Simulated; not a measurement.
Input and command of a calculation (plane waves; scalar-relativistic PAW potentials unless the input names others):

```yaml
crystal:
  lattice:
    - [0.0, 3.54585, 3.2235]
    - [3.54585, 0.0, 3.2235]
    - [3.54585, 3.54585, 0.0]
  atoms:
    - { symbol: Xx, position: [0.0, 0.0, 0.0] }
    - { symbol: Te, position: [0.75, 0.75, 0.75] }
basis:
  ecutwfc: 420
kpoints:
  mp_grid: { grid: [14, 14, 14] }
hamiltonian:
  xc: pbe
scf:
  occupations: { method: gaussian, width: 0.15 }
  max_iter: 80
output:
  forces: true
  eigenvalues: true
  stress: true
```

```bash
dft run input.yaml --threads 1 --pin off --max-ram 2560MiB --backend cpu --events-out ev --progress --plain --runs-dir out
```

Problem. Will this input run?

Solution. The program refuses it, because of an unknown element (crystal.atoms[0].symbol: "Hg" → "Xx"). With the sound run's settings it is accepted.

Abridged log:
```
Error: YAML parse error: error: line 7 column 17: `Xx` is not an element symbol (H … Og, case-exact)
 --> <input>:7:17
  |
5 |     - [3.54585, 3.54585, 0.0]
6 |   atoms:
7 |     - { symbol: Xx, position: [0.0, 0.0, 0.0] }
  |                 ^ `Xx` is not an element symbol (H … Og, case-exact)
8 |     - { symbol: Te, position: [0.75, 0.75, 0.75] }
9 | basis:
  |
```